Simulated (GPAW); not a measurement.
Wanted: an ASE script for a GPAW 26.7.0 run.

```
Task                : equation of state
Functional          : BLYP
Potentials or basis : PAW data sets generated in the run's folder for this functional
Cutoff              : 800 eV
Basis               : pw
k mesh              : 11 × 11 × 11
Occupations         : fermi-dirac, width 0.05 eV
Spin                : no spin polarisation
Eigensolver         : davidson
Maxiter             : 150
Eos scales          : [0.94, 0.96, 0.98, 1.0, 1.02, 1.04, 1.06]
```

Crystal: Li.

```
CELL_PARAMETERS angstrom
-1.75465 1.75465 1.75465
1.75465 -1.75465 1.75465
1.75465 1.75465 -1.75465
ATOMIC_POSITIONS crystal
Li 0.00000 0.00000 0.00000
```

These files were run (other wordings do the same):

run.py

```python
from ase.eos import EquationOfState
from ase.io import Trajectory
from ase.spacegroup import crystal
from ase.units import GPa
from gpaw import GPAW, PW, setup_paths

setup_paths.insert(0, '.')

# Li 2a
atoms = crystal(['Li'],
                basis=[[0.0, 0.0, 0.0]],
                spacegroup=229, setting=1,  # Im-3m
                cellpar=[3.5093, 3.5093, 3.5093, 90.0, 90.0, 90.0],
                primitive_cell=True)

traj = Trajectory('eos.traj', 'w')
volumes, energies = [], []
for x in [0.94, 0.96, 0.98, 1.0, 1.02, 1.04, 1.06]:
    a = atoms.copy()
    a.set_cell(atoms.cell * x**(1 / 3), scale_atoms=True)
    calc = GPAW(mode=PW(800),
                xc='BLYP',
                kpts={'size': (11, 11, 11), 'gamma': True},
                occupations={'name': 'fermi-dirac', 'width': 0.05},
                nbands=6,
                convergence={'density': 1e-05, 'energy': 1e-05},
                eigensolver='davidson',
                maxiter=150,
                txt=f'eos-{x:.2f}.txt')
    a.calc = calc
    energies.append(a.get_potential_energy(force_consistent=True))
    volumes.append(a.get_volume())
    p = -a.get_stress()[:3].mean() / GPa
    calc.write(f'eos-{x:.2f}.gpw')
    traj.write(a)
    print(f'{x:.2f} {volumes[-1]:10.4f} A^3 {energies[-1]:14.6f} eV {p:9.3f} GPa', flush=True)

v0, e0, B = EquationOfState(volumes, energies, eos='birchmurnaghan').fit()
print(f'V0 = {v0:.4f} A^3, E0 = {e0:.6f} eV, B0 = {B / GPa:.2f} GPa')
```

Potentials or basis: PAW data sets generated in the run's folder for this functional, pw.

Command:

```console
$ gpaw-setup -f BLYP Li
$ OMP_NUM_THREADS=1 python run.py
```

It gave:

The equilibrium volume is 20.01 Å³/atom (rough: see the caveat) and the bulk modulus is 13.9 GPa (rough).

Caveat: the minimum lies near or beyond the end of the volumes run.

Run time: 40 s on 1 thread of Arm Neoverse V1, with other jobs on the host, peak memory 0.19 GiB.
